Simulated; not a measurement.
Runs of the program on Sc. Symmetry: P6_3/mmc, No. 194, hexagonal system. The conventional cell has a = 3.309 Å, b = 3.309 Å, c = 5.273 Å, α = 90.00°, β = 90.00°, γ = 120.00°. Around Sc (site symmetry -6m2) lie 12 Sc at 3.26 to 3.31 Å.

```csv
level,cell,cutoff (eV),target pressure (GPa),gap on the mesh (eV),pressure (GPa),relaxed volume (Å³/atom)
PBE,relaxed to 30 GPa,420,30,none,30.0,-
PBE,relaxed,420,0,none,0.0,24.68
r2SCAN,relaxed,500,-,none,0.0,(a)
PBE,relaxed to 20 GPa,420,20,none,20.0,-
BLYP,relaxed,420,-,none,0.0,25.02
```

Alike in all rows: task relaxation of cell and atoms; potentials or basis built-in PAW; no spin polarisation; k mesh 9 × 9 × 5; smearing fermi-dirac 0.05 eV.

Question: Fill in the values left out.

Answer: (a) 24.94.

Caveats: the plane-wave basis is chosen anew once the cell has moved, so the energies of steps on either side of that aren't comparable; the volume moved by over 15 % (some runs); the PAW data sets come from PBE, with cores solved anew for the run's functional, which leaves a small shift of forces and pressure (some runs).

A gap of «none» marks a metal or a gap under the smearing width.

Wall-clock times with 2 atoms in the input: BLYP cell relaxation, 4.5 s; PBE cell relaxation (3 runs), 3.2 to 5.1 s each; r2SCAN cell relaxation, 6.5 s. They ran on 2 threads of Intel Xeon Platinum 8375C (Ice Lake). The times give a sense of scale, and aren't a controlled comparison. The hosts were shared with other jobs. The program was a development build.
